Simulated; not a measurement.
Review of an SCF result for MnB2

The cell (6 atoms) is MnB2 as a measured crystal structure (space group P6/mmm, primitive cell doubled). Source: COD entry 1510756; it may be a high-temperature, high-pressure or metastable form.

Computed with an electronic-structure code, DFT, r2SCAN, PAW, plane waves, scalar-relativistic.

```yaml
crystal:
  lattice:
    - [-3.00500159, 0.0, -3.038]
    - [1.50250079, -2.60240771, 0.0]
    - [-3.00500159, 0.0, 3.038]
  atoms:
    - { symbol: Mn, position: [0.0, 0.0, 0.0], spin: 4.5 }
    - { symbol: Mn, position: [0.5, 0.0, 0.5], spin: -4.5 }
    - { symbol: B, position: [0.58333333, 0.33333333, 0.08333333] }
    - { symbol: B, position: [0.08333333, 0.33333333, 0.58333333] }
    - { symbol: B, position: [0.91666667, 0.66666667, 0.41666667] }
    - { symbol: B, position: [0.41666667, 0.66666667, 0.91666667] }
magnetization:
  spin_polarized: true
hamiltonian:
  xc: r2scan
  pseudopotentials: { kind: paw }
basis:
  ecutwfc: 500
kpoints:
  mp_grid: { grid: [4, 6, 4] }
scf:
  occupations: { method: fermi_dirac, width: 0.05 }
  lower_state_search: "off"
output:
  forces: true
  stress: true
```

Wall time and machine: 4.3 s on 2 threads of Intel(R) Xeon(R) 6975P-C, on a shared host, peak memory 0.63 GiB.

The end of the output:

```
SCF converged after 15 iterations
Magnetization: 0.0000 μB (21.0000 up, 21.0000 down)
Absolute magnetization: 6.5345 μB (∫|ρ↑−ρ↓|, with the PAW one-centre terms)
Spin contamination: 3.0156 ħ² per cell (⟨S²⟩ above its minimum at these occupations)
Per-site moments (μB) at R_I (Å): [(2.8664, 0.9512), (-2.8664, 0.9512), (1.4475e-17, 0.7156), (2.1161e-16, 0.7156), (-2.0955e-16, 0.7156), (2.2923e-16, 0.7156)]
Free energy (F): -8435.607117 eV
Harris-Foulkes:  -8435.607117 eV  (|F-HF|=4.27e-8)
Internal energy: -8435.594847 eV  (E = F + TS)
E sigma→0 (E₀):  -8435.600982 eV
Entropy (-TS):   -0.012270 eV (-2.045 meV/atom)
Fermi energy:    16.201365 eV
--- Forces (eV/Å), atoms counted from 1 ---
  atom   1  Mn     0.00000000     0.00000000     0.00000000
  atom   2  Mn     0.00000000     0.00000000     0.00000000
  atom   3  B      0.79289843     0.51566243     0.00000000
  atom   4  B      0.79289843     0.51566243    -0.00000000
  atom   5  B     -0.79289843    -0.51566243     0.00000000
  atom   6  B     -0.79289843    -0.51566243    -0.00000000
--- Stress (GPa, compression-positive) ---
        0.789368       3.384867       0.000000
        3.384768      -1.848913       0.000000
        0.000000       0.000000       7.591080
  P = ⅓ Tr σ = 2.1772 GPa (21.772 kbar)
```

The mesh is too coarse to rank close states of a metal with certainty: differences of some tens of meV/atom may change, at times in sign. The mesh has less symmetry than the lattice, which lowers the symmetry of the run.

r2SCAN tends to overstate moments and magnetic energies in itinerant metals.

Site moments are taken inside atomic spheres and don't add up to the total.

**Question.** The run converged. Is this the lowest state of the cell, and if not, what lies lower and how is it reached?

**Answer.** No, on this mesh. A state 33.2 meV/atom (0.199 eV per cell) lower exists in this cell: ferromagnetic, site moments Mn1 2.63, Mn2 2.63 μB, total 5.29 μB per cell, no gap on the k-mesh. It was reached from: parallel moments, default search for lower states [Mn1 4.50, Mn2 4.50 μB]; a moment on one site alone, plain SCF [Mn2 4.50 μB]. The wrong state matters: the pressure is -4.2 GPa there against 2.2 GPa here, and forces differ by up to 0.84 eV/Å (largest force 0.10 there, 0.95 eV/Å here). This multiple of the primitive cell fits some opposed orders; other multiples fit others. Only collinear orders within this cell were tried; the true ground state may need a larger cell.
